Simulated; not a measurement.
Lu4Ni4B3C4: frames of a relaxation, V_B, charge +0, atoms relaxed at the host's cell

Computed with a plane-wave PAW code (scalar-relativistic, PAW set soft_2): PBEsol, no spin polarisation, 420 eV cutoff, k-mesh 4×4×3 shifted by half a step.

Positions in Å and forces in eV/Å; free energies count from the last frame.

```
15
Lattice="3.452 -3.452 0.000 3.452 3.452 0.000 0.000 0.000 7.465" Properties=species:S:1:pos:R:3:forces:R:3 pbc="T T T" step=1 dE=1.281eV
B     5.177    0.000    4.856    0.000    0.000    0.112
B     3.452    1.726    2.609    0.000    0.000   -0.266
B     3.452   -1.726    2.609    0.000    0.000   -0.266
C     3.452   -1.726    1.113    0.000    0.000    0.155
C     3.452    1.726    1.113    0.000    0.000    0.155
C     1.726    0.000    6.352    0.000    0.000   -0.474
C     5.177    0.000    6.352    0.000    0.000   -0.075
Lu    3.452   -1.726    6.260    0.000    0.000   -0.261
Lu    3.452    1.726    6.260    0.000    0.000   -0.261
Lu    1.726    0.000    1.205    0.000    0.000    0.094
Lu    5.177    0.000    1.205    0.000    0.000    0.442
Ni    0.000    0.000    3.733    0.436    0.000    0.160
Ni    3.452    0.000    3.733   -0.436    0.000    0.160
Ni    1.726    1.726    3.733    0.000   -0.436    0.160
Ni    1.726   -1.726    3.733    0.000    0.436    0.160
```

```
15
Lattice="3.452 -3.452 0.000 3.452 3.452 0.000 0.000 0.000 7.465" Properties=species:S:1:pos:R:3:forces:R:3 pbc="T T T" step=5 dE=0.828eV
B     5.177    0.000    4.899    0.000    0.000    0.044
B     3.452    1.726    2.606    0.000    0.000    0.240
B     3.452   -1.726    2.606    0.000    0.000    0.240
C     3.452   -1.726    1.112    0.000    0.000   -0.141
C     3.452    1.726    1.112    0.000    0.000   -0.141
C     1.726    0.000    5.754    0.000    0.000   -0.928
C     5.177    0.000    6.395    0.000    0.000    0.115
Lu    3.452   -1.726    6.249    0.000    0.000   -0.021
Lu    3.452    1.726    6.249    0.000    0.000   -0.021
Lu    1.726    0.000    1.224    0.000    0.000    0.502
Lu    5.177    0.000    1.298    0.000    0.000   -0.061
Ni    0.064    0.000    3.840   -0.157    0.000    0.043
Ni    3.388    0.000    3.840    0.157    0.000    0.043
Ni    1.726    1.662    3.840    0.000    0.157    0.043
Ni    1.726   -1.662    3.840    0.000   -0.157    0.043
```

```
15
Lattice="3.452 -3.452 0.000 3.452 3.452 0.000 0.000 0.000 7.465" Properties=species:S:1:pos:R:3:forces:R:3 pbc="T T T" step=13 dE=0.000eV
B     5.177    0.000    4.993    0.000    0.000    0.006
B     3.452    1.726    2.652    0.000    0.000    0.004
B     3.452   -1.726    2.652    0.000    0.000    0.004
C     3.452   -1.726    1.147    0.000    0.000   -0.002
C     3.452    1.726    1.147    0.000    0.000   -0.002
C     1.726    0.000    4.916    0.000    0.000   -0.002
C     5.177    0.000    6.483    0.000    0.000   -0.008
Lu    3.452   -1.726    6.289    0.000    0.000    0.003
Lu    3.452    1.726    6.289    0.000    0.000    0.003
Lu    1.726    0.000    1.463    0.000    0.000    0.000
Lu    5.177    0.000    1.301    0.000    0.000   -0.007
Ni    0.028    0.000    3.884    0.000    0.000    0.001
Ni    3.424    0.000    3.884    0.000    0.000    0.001
Ni    1.726    1.698    3.884    0.000    0.000    0.001
Ni    1.726   -1.698    3.884    0.000    0.000    0.001
```

Caveats: a metal with Cr, Mn, Fe, Co or Ni was run without spin, and may be magnetic.

Wall-clock times: PBEsol single point (16 atoms), 2.6 s; PBEsol cell relaxation (8 atoms), 31 s; PBEsol relaxation (15 atoms), 67 s. They ran on 8 threads of AMD EPYC 7R43 (Zen 3). Launch command: `dft run input.yaml --threads 8 --pin off --max-ram 14336MiB --backend cpu --events-out ev --progress --plain --runs-dir out`. Each time covers all that its run computed. The machines were shared, and the program was a development build.
